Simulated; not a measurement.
Sr₂SiS₄ (P2_1/m): the band gap by level of theory

All numbers come from an electronic-structure code. Non-magnetic throughout; all numbers are computed.

Structure: Sr₂SiS₄ (P2_1/m) from a database of computed structures, at its r2SCAN minimum. It is monoclinic, P2_1/m (No. 11); a = 6.602 Å, b = 6.659 Å, c = 8.259 Å, β = 108.2° in the conventional setting, 24.64 Å³ an atom. Around Sr lie 8 S at 2.95–3.51 Å; around Sr lie 8 S at 3.03–3.46 Å; around Si lie 4 S at 2.12–2.13 Å; around S lie 1 Si at 2.12 Å and 4 Sr at 3.03–3.51 Å; around S lie 1 Si at 2.13 Å and 4 Sr at 2.95–3.46 Å; around S lie 1 Si at 2.12 Å and 4 Sr at 3.01–3.13 Å.

Gaps on the r2SCAN cell, each the least over its mesh and the special points:
```json
{"level": "PBE", "k mesh": "4×4×4", "gap (eV)": "2.96", "kind": "indirect", "edges": "Γ → Y₂", "least direct gap (eV)": "3.15"}
{"level": "PBE+SOC", "k mesh": "4×4×4", "gap (eV)": "2.96", "kind": "indirect", "edges": "Γ → Y₂", "least direct gap (eV)": "3.15"}
{"level": "r2SCAN", "k mesh": "4×4×4", "gap (eV)": "3.40", "kind": "indirect", "edges": "Γ → Y₂", "least direct gap (eV)": "3.58"}
{"level": "HSE06", "k mesh": "2×2×2", "gap (eV)": "3.96", "kind": "indirect", "edges": "Γ → Y₂", "least direct gap (eV)": "4.18"}
{"level": "PBE0", "k mesh": "2×2×2", "gap (eV)": "4.69", "kind": "indirect", "edges": "Γ → Y₂", "least direct gap (eV)": "4.90"}
```
PBE: smearing of 0.02 eV; the others have fixed occupations.
Wave cutoffs: 420 eV, 500 eV (r2SCAN).

The HSE06 gap is indirect, 3.96 eV (Γ to Y₂), below the direct gap of 4.18 eV at Y₂. Spin-orbit coupling changes the PBE gap by 0.00 eV, to 2.96 eV.

r2SCAN covers 44 % of the step from PBE to HSE06. For gaps to 0.1 eV, spin-orbit coupling (up to 0.01 eV here) can be left out. Among these functionals the gap stays indirect.

r2SCAN (ground state on 4×4×4): The electronic dielectric tensor ε∞ is a tensor with principal values 4.34, 4.38, 4.39. Born charges, averaged over directions: Sr +2.36 to +2.70, Si +2.52, S -2.01 to -1.82 e. The program notes that the ground state's band table doesn't vouch for all the bands that the response reads.

Only the levels marked +SOC include spin-orbit coupling.

The meshes of the hybrids are coarse, so their gaps aren't converged to the digits shown.

Cost: 8 timed runs behind this (inputs of 14 atoms) needed 11 s to 1.9 min of wall time each (median 30 s), on one NVIDIA H100 GPU, with 2 threads of AMD EPYC 7R13 (Zen 3). Of these: PBE band structure, 11 s; r2SCAN relaxation, 26 s; r2SCAN single point, 30 s; HSE06 single point, 30 s; PBE0 single point, 42 s; PBE relaxation, 43 s. Each time covers all that its run computed. The hosts were shared, and the program was a development build.
